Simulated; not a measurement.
**CaF$_{2}$ (P4/mmm), zone-centre modes**

These are results of DFT LDA, scalar-relativistic, plane waves, PAW, not measurements. The runs took a 420 eV cutoff, a Γ-centred 6×6×8 mesh and Gaussian smearing (0.05 eV). No spin polarisation.

Zero of the scan (relaxed at this level; this form isn't the usual structure):

```yaml
crystal:
  lattice:
    - [3.61978, 0.00000, 0.00000]
    - [0.00000, 3.61978, 0.00000]
    - [0.00000, 0.00000, 2.91990]
  atoms:
    - { symbol: Ca, position: [0.00000, 0.00000, 0.50000] }
    - { symbol: F, position: [0.00000, 0.50000, 0.00000] }
    - { symbol: F, position: [0.50000, 0.00000, 0.00000] }
```

Harmonic modes by finite displacements of 0.02 Å, without the LO–TO term.

**Question.** At this geometry, is the structure stable against these modes?

**Answer.** Yes: no mode is imaginary beyond 10 cm⁻¹, and only the three translations lie near zero.

**Question.** List the wavenumbers in cm⁻¹.

**Answer.** 0, 0, 0, 85, 214, 214, 251, 366, 366.

Cost: 1 run of about 0.28 core-minutes, on Arm Neoverse V1 (shared hosts).